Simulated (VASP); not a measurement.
KNiF3:

```xyz
10
Lattice="4.0000 0.0000 4.0000 0.0000 4.0000 4.0000 0.0000 0.0000 8.0000" Properties=species:S:1:pos:R:3 pbc="T T T"
Ni    2.0000    2.0000   10.0000
Ni    2.0000    2.0000    6.0000
F     2.0000    2.0000    8.0000
F     0.0000    2.0000    2.0000
F     2.0000    0.0000    2.0000
F     2.0000    2.0000    4.0000
F     0.0000    2.0000    6.0000
F     2.0000    0.0000    6.0000
K     0.0000    0.0000    0.0000
K     0.0000    0.0000    4.0000
```

Base run:

* Program: VASP 6.6.1
* Functional: PBEsol
* Potentials or basis: VASP PAW PBE potentials, release 64 (Ni, F, K_sv)
* Cutoff: 450 eV
* k mesh: 6 × 6 × 5
* Occupations: gaussian, width 0.05 eV
* Spin: collinear spin, ferromagnetic start
* Starting moments: [0.5, 0.5, 0.0, 0.0, 0.0, 0.0, 0.0, 0.0, 0.0, 0.0] μB
* Hubbard terms: Ni d U = 5.5 eV

Its results: band gap on the k mesh 3.87 eV; net moment 4.00 μB per cell; site moments Ni +1.87; F +0.04; K -0.00 μB.

Problem. The run is repeated on the same cell with these changes: moments at the start from [0.5, 0.5, 0.0, 0.0, 0.0, 0.0, 0.0, 0.0, to [2.0, -0.8, 0.0, 0.0, 0.0, 0.0, 0.0, 0.0. What comes out?

Solution. Band gap on the k mesh 5.06 eV; net moment 0.00 μB per cell; site moments Ni +1.81, -1.81; F +0.00; K -0.00 μB.

Caveats: an odd mesh through Γ misses points on the zone boundary, where band edges often lie.

Of two timed runs behind this (PBEsol+U single point; inputs of 10 atoms), the shorter needed 12 min of wall time and the longer 16 min, on one MPI rank of AMD EPYC 7R43 (Zen 3). Launch command: `mpirun -np 1 vasp_std > vasp.out`. The hosts were shared with other jobs, which can slow a run.
